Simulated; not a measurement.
# WS$_{2}$: stiffness from a series of strains

```
CELL_PARAMETERS angstrom
1.57900 0.91164 6.16333
-1.57900 0.91164 6.16333
0.00000 -1.82327 6.16333
ATOMIC_POSITIONS crystal
W 0.00000 0.00000 0.00000
S 0.75030 0.75030 0.75030
S 0.58100 0.58100 0.58100
```

Atom numbers follow the list: W1, S2, S3.

The cell comes from COD entry 9012192, which wasn't checked; take it as a given geometry.

No spin–orbit coupling, which matters for the heavy atoms here.

Method: DFT, LDA, all-electron LAPW, scalar-relativistic.

Settings: a Γ-centred 13×13×13 k mesh, Fermi–Dirac smearing of 0.08 eV, basis error target 0.5 meV/atom, no spin polarisation.

The strain is applied along the Cartesian axes of the cell as listed (the other components stay zero). Fractional coordinates are held (clamped ions).

σ is the change of stress from the unstrained cell, whose pressure is -3.61 GPa (positive in compression); in σ tension is positive, so slopes are stress–strain coefficients at that pressure.

Only quantities that a quadratic follows smoothly over the whole series are listed; rougher ones are left out.

| εzz | σzz (GPa) | σxx (GPa) |
| --- | --- | --- |
| -0.0300 | -9.68 | -3.54 |
| -0.0200 | -6.31 | -2.27 |
| -0.0100 | -3.09 | -1.10 |
| 0.0000 | 0.00 | 0.00 |
| 0.0200 | 5.78 | 1.96 |
| 0.0300 | 8.47 | 2.83 |

**Question.** Fit the series and read off the stiffness at zero strain.

**Answer.** Least-squares fits y = p0 + p1 x + p2 x² to the rows give σzz (GPa): p1 = 302, p2 = -670; σxx (GPa): p1 = 106, p2 = -390. So C33 = 302 GPa and C13 = 106 GPa, for these axes.

**Question.** One run, at εzz = 0.0100, is withheld. Predict its row.

**Answer.** The fits give 2.96, 1.02; the run gave 2.95, 1.02.

Cost: 7 timed runs behind this (inputs of 3 atoms) took 3.7 to 4.6 min of wall time each (median 4.4 min), on one thread of Arm Neoverse V2 or Intel Xeon Platinum 8488C (Sapphire Rapids). Launch command: `dft run input.yaml --threads 1 --pin off --max-ram 6144MiB --backend cpu --events-out ev --progress --plain --runs-dir out`. The hosts were shared, and the program was a development build.
